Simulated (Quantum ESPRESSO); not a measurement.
**LuHg under changes of volume**

One of the cells (23.464 Å³/atom); the others are scaled copies at fixed shape and fractional positions:

```
CELL_PARAMETERS angstrom
3.60700 0.00000 0.00000
0.00000 3.60700 0.00000
0.00000 0.00000 3.60700
ATOMIC_POSITIONS crystal
Hg 0.00000 0.00000 0.00000
Lu 0.50000 0.50000 0.50000
```

* Program: Quantum ESPRESSO 7.5
* Functional: PBE
* Potentials or basis: SSSP 1.3 efficiency PBE
* Cutoff: 816 eV
* Density cutoff: 5987 eV
* k mesh: 7 × 7 × 7
* Occupations: fermi-dirac, width 0.05 eV
* Spin: no spin polarisation

| volume (Å³/atom) | energy over the lowest point (meV/atom) | pressure (GPa) |
| --- | --- | --- |
| 22.056 | 55.89 | 8.6 |
| 22.526 | 33.67 | 6.4 |
| 22.995 | 17.55 | 4.4 |
| 23.464 | ? | ? |
| 23.934 | 1.26 | 1.0 |
| 24.403 | 0.00 | -0.5 |
| 24.872 | 2.73 | -1.8 |

Question: What does the run at 23.464 Å³/atom give?

Answer: Energy over the lowest point 6.94 meV/atom; pressure 2.6 GPa.

Worked out: A Birch-Murnaghan fit of order 3 (a polynomial in V^(-2/3)) to the other rows has its minimum at 24.31 Å³/atom with B0 = V·E''(V) = 72 GPa and B' = 4.5. It gives 6.95 meV/atom at 23.464 Å³/atom, against the run's 6.94, and -dE/dV = 2.8 GPa, against 2.6.

Energies are extrapolated to zero smearing.

Time and hardware: 7 timed runs behind this (PBE single point; inputs of 2 atoms) needed 42 to 45 s of wall time each (median 43 s), on one thread of Arm Neoverse V2. Launch command: `OMP_NUM_THREADS=1 pw.x -in pw.in > pw.out`. The hosts were shared, so the times are rough.
